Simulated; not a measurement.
Run this with the Python package of the program (0.2.0) and show what comes out.

Script `drho_mgzn2.py`:
```python
'''Density difference of MgZn2 against its sublattices.'''

import warnings

import dft as az
import numpy as np

VECTORS = np.array([
    [2.43705293, 1.40703317, 5.08479251],
    [-2.43705293, 1.40703317, 5.08479251],
    [0.0, -2.81406633, 5.08479251],
])
SITES = [
    ('Mg', (0.833129, 0.833129, 0.833129)),
    ('Mg', (0.166871, 0.166871, 0.166871)),
    ('Zn', (0.661975, 0.338025, 0.0)),
    ('Zn', (0.338025, 0.0, 0.661975)),
    ('Zn', (0.5, 0.5, 0.5)),
    ('Zn', (0.0, 0.661975, 0.338025)),
]


def on_lattice(cell):
    crystal = az.Crystal(lattice=az.Lattice.of(cell))
    for symbol, position in SITES:
        crystal = crystal.atom(symbol, position)
    return crystal


def main() -> None:
    warnings.simplefilter('ignore', az.DeckWarning)

    # same cell, cutoff and mesh for the crystal and its parts
    def solve(crystal):
        return (
            crystal.calculation()
            .functional('lda')
            .occupations('Marzari-Vanderbilt', width=0.1)
            .basis(460, grid_basis='typed')
            .kpoints(6, 6, 6)
            .density()
            .run(threads=1)
        )


    whole = solve(on_lattice(VECTORS))
    difference = whole.density().channels[0].density_e_per_ang3.copy()
    binding = whole.report['free_energy_ev']
    for element in ['Mg', 'Zn']:
        part = az.Crystal(lattice=az.Lattice.of(VECTORS))
        for symbol, position in SITES:
            if symbol == element:
                part = part.atom(symbol, position)
        alone = solve(part)
        difference -= alone.density().channels[0].density_e_per_ang3
        binding -= alone.report['free_energy_ev']
        print(f'{element} sublattice: {alone.report["n_electrons"]:g} electrons, {alone.report["n_iterations"]} iterations')

    voxel = abs(np.linalg.det(VECTORS)) / difference.size
    print(f'energy of the crystal less its unpolarised sublattices: {binding / len(SITES):.4f} eV/atom')
    print(f'net charge of the difference {difference.sum() * voxel:.5f} e, charge rearranged {0.5 * np.abs(difference).sum() * voxel:.3f} e')
    print(f'extremes {difference.min():.4f} and {difference.max():.4f} e/A^3')
    for (symbol, position) in SITES:
        index = tuple(int(round(p * n)) % n for p, n in zip(position, difference.shape))
        print(f'  change of the pseudo-density at the grid point nearest {symbol}: {difference[index]:+.4f} e/A^3')


if __name__ == '__main__':
    main()
```

```console
$ python drho_mgzn2.py
Mg sublattice: 20 electrons, 6 iterations
Zn sublattice: 48 electrons, 7 iterations
energy of the crystal less its unpolarised sublattices: -0.7206 eV/atom
net charge of the difference 0.00000 e, charge rearranged 0.591 e
extremes -0.1993 and 0.0380 e/A^3
  change of the pseudo-density at the grid point nearest Mg: -0.0194 e/A^3
  change of the pseudo-density at the grid point nearest Mg: -0.0194 e/A^3
  change of the pseudo-density at the grid point nearest Zn: -0.0682 e/A^3
  change of the pseudo-density at the grid point nearest Zn: -0.0682 e/A^3
  change of the pseudo-density at the grid point nearest Zn: -0.1418 e/A^3
  change of the pseudo-density at the grid point nearest Zn: -0.0682 e/A^3
```

For a metal this k-point mesh is coarse: on a finer one energies can move by several to tens of meV an atom and pressures by half a GPa or more, differences at one mesh by less. Grid values close to the nuclei reflect the PAW or pseudopotential construction, not the all-electron fields. This cell is a computed structure, which may not be the phase found in nature. Charge moved counts every rearrangement, bonding and polarisation too, and is no transfer between atoms; the bare sublattices are artificial references. Values near the nuclei depend on the potentials. Run time: 10 s on 1 thread of AMD EPYC 9R45 96-Core Processor (Zen 5) (shared host), peak memory 0.48 GiB.
